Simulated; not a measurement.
input.yaml:

```yaml
crystal:
  lattice:
    - [3.900423379, 0.0, 0.0]
    - [0.0, 3.900423379, 0.0]
    - [0.0, 0.0, 5.1837545362]
  atoms:
    - { symbol: Sn, position: [0.0, 0.5, 0.2250645832] }
    - { symbol: Sn, position: [0.5, 0.0, 0.7749354168] }
    - { symbol: O, position: [0.0, 0.0, 0.0] }
    - { symbol: O, position: [0.5, 0.5, 0.0] }
basis:
  ecutwfc: 420
  ecutrho_ratio: 4
kpoints:
  mp_grid: { grid: [10, 10, 8] }
hamiltonian:
  xc: pbe
scf:
  occupations: { method: gaussian, width: 0.05 }
output:
  forces: true
  stress: true
  eigenvalues: true
  write_density: true
  write_potential: true
  elf: true
  volumetric_format: npy
relax:
  f_tol: 0.01
  max_steps: 40
  cell: { stress_tol: 0.1, fix: [volume] }
```

Launched as:
```sh
dft run input.yaml --threads 2 --pin off --max-ram 2662MiB --backend cpu --events-out ev --progress --plain --runs-dir out
```

The chain of runs began from a cell as deposited in COD, expanded in volume.

Q: Before reading the output: what should come out?

A: Energy lowered by 1.6 meV/atom, pressure -0.6 GPa, gap on the mesh 0.76 eV (PBE, scalar-relativistic).

The output:

```
Pseudopotentials: kind: paw
Pseudopotential: Sn, paw, valence charge 14, recommended cutoff 420 eV (normal), Sn.paw
Pseudopotential: O, paw, valence charge 6, recommended cutoff 420 eV (normal), O.paw
Crystal: 4 atoms, lattice volume = 78.862 Å³
Basis set: ecut = 420 eV, 1561 PW (Γ), exchange–correlation on 54×54×72 points (8 copies of the dense FFT grid, shifted against one another)
Bands: 24, of which v1, the nominal top of the filled ones, is band 20 counted from 1 (19 counted from 0)
Symmetry: 16 space group operations
Space group: P4/nmm (ITA 129), of the structure as read, at distance tolerance 4.3e-5 Å
k-points: 105 of 800
Initial density: superposition of atomic densities (neutral atoms: chi_scale 0, normalization atom), corrected by the library's trained network
Initial wavefunctions: pseudopotential atomic-orbital guess
Functional: x = pbe(κ = 0.804, μ = 0.21951), c = pbe(β = 0.06672)
```

```
SCF iter   1: F=—  HF=-13183.393122 eV  |F-HF|=—  |Δ(HF+E_count)|=         —  Δρ=1.37e-3  dr2=1.12e-3  ethr=1.77e-3  ⟨swp⟩=6.1  Hψ=11804  notcnv=0
SCF iter   2: F=—  HF=-13183.392768 eV  |F-HF|=—  |Δ(HF+E_count)|=   3.53e-4  Δρ=8.37e-4  dr2=4.36e-4  ethr=2.80e-6  ⟨swp⟩=2.1  Hψ=5500  notcnv=0
SCF iter   3: F=—  HF=-13183.393292 eV  |F-HF|=—  |Δ(HF+E_count)|=   5.23e-4  Δρ=3.98e-4  dr2=9.38e-5  ethr=1.09e-6  ⟨swp⟩=2.0  Hψ=4620  notcnv=0
SCF iter   4: F=—  HF=-13183.393244 eV  |F-HF|=—  |Δ(HF+E_count)|=   4.76e-5  Δρ=1.19e-4  dr2=1.46e-5  ethr=2.34e-7  ⟨swp⟩=2.0  Hψ=3502  notcnv=0
SCF iter   5: F=—  HF=-13183.393245 eV  |F-HF|=—  |Δ(HF+E_count)|=   1.36e-6  Δρ=1.15e-4  dr2=9.20e-6  ethr=3.66e-8  ⟨swp⟩=2.0  Hψ=4620  notcnv=0
SCF iter   6: F=—  HF=-13183.393244 eV  |F-HF|=—  |Δ(HF+E_count)|=   1.11e-6  Δρ=5.43e-5  dr2=2.34e-6  ethr=2.30e-8  ⟨swp⟩=2.3  Hψ=3509  notcnv=0
SCF iter   7: F=—  HF=-13183.393244 eV  |F-HF|=—  |Δ(HF+E_count)|=   1.76e-7  Δρ=2.10e-5  dr2=3.57e-7  ethr=5.86e-9  ⟨swp⟩=2.2  Hψ=3420  notcnv=0
SCF iter   8: F=-13183.393244 eV  HF=-13183.393244 eV  |F-HF|=1.91e-8  |Δ(HF+E_count)|=   8.07e-8  Δρ=4.70e-6  dr2=1.86e-8  ethr=2.50e-10  ⟨swp⟩=9.4  Hψ=16469  notcnv=0
SCF 1 converged in 8 iterations: F = -13183.393244 eV  dr2 = 1.86e-8
relax step   1: F+E_penalty+E_count = -13183.39324388 eV  Δ(F+E_penalty+E_count) = +0.000e0 eV  max|allowed force component| = 2.499e-1 eV/Å  Δτ_max = 0.0000 Å  P = -1.838 GPa  Ω = 78.862 Å³  fix = [volume]  reactions: volume -1.838 GPa  (8 SCF iters, dr2 threshold 1.00e-7 eV, accepted)
...
SCF 2 converged in 6 iterations: F = -13183.396611 eV  dr2 = 5.81e-8
SCF 3 converged in 5 iterations: F = -13183.399427 eV  dr2 = 2.17e-7
SCF 4 converged in 5 iterations: F = -13183.399551 eV  dr2 = 6.10e-9
...
SCF iter   2: F=—  HF=-13183.399726 eV  |F-HF|=—  |Δ(HF+E_count)|=   1.74e-5  Δρ=3.83e-5  dr2=1.07e-7  ethr=1.00e-9  ⟨swp⟩=2.3  Hψ=4043  notcnv=0
SCF iter   3: F=—  HF=-13183.399734 eV  |F-HF|=—  |Δ(HF+E_count)|=   7.69e-6  Δρ=1.40e-6  dr2=7.28e-10  ethr=2.68e-10  ⟨swp⟩=2.0  Hψ=3570  notcnv=0
SCF iter   4: F=-13183.399734 eV  HF=-13183.399734 eV  |F-HF|=1.42e-10  |Δ(HF+E_count)|=   1.52e-9  Δρ=4.24e-7  dr2=1.24e-10  ethr=1.00e-12  ⟨swp⟩=8.1  Hψ=14438  notcnv=0
SCF 5 converged in 4 iterations: F = -13183.399734 eV  dr2 = 1.24e-10
```

```
SCF converged after 4 iterations
Free energy (F): -13183.399734 eV
E sigma→0 (E₀):  -13183.399734 eV
Fermi energy:    8.554931 eV
--- Forces (eV/Å), atoms counted from 1 ---
  atom   1  Sn     0.00000000     0.00000000    -0.00379726
  atom   2  Sn     0.00000000     0.00000000     0.00379726
  atom   3  O      0.00000000     0.00000000     0.00000000
  atom   4  O      0.00000000     0.00000000     0.00000000
--- Stress (GPa, compression-positive) ---
       -0.658296       0.000000       0.000000
        0.000000      -0.658296       0.000000
        0.000000       0.000000      -0.556559
  P = ⅓ Tr σ = -0.6244 GPa (-6.244 kbar)
--- Relaxed structure (4 steps of the walk, 4 accepted, 1 SCFs on fresh bases) ---
  F+E_penalty+E_count = -13183.39973357 eV   max|allowed force component| = 3.797e-3 eV/Å   (the final SCF, on the basis selected at the relaxed cell)
  cell:  # Å, volume = 78.8620 Å³
    - [3.87953, 0.00000, 0.0]
    - [0.00000, 3.87953, 0.0]
    - [0.0, 0.0, 5.23973]
  atoms:
    - { symbol: Sn, position: [0.00000, 0.5, 0.22133] }
    - { symbol: Sn, position: [0.5, 0.00000, 0.77867] }
    - { symbol: O, position: [0.00000, 0.00000, 0.0] }
    - { symbol: O, position: [0.5, 0.5, 0.0] }
```

Run time: 28 s on 2 threads of Arm Neoverse V2 (shared host), peak memory 0.46 GiB.

Kohn–Sham gaps of semilocal functionals lie under measured ones, often by a third or more. The structure is layered, and this functional has no dispersion term, so the layers' spacing is poorly fixed, often too long, and so is what hangs on it.
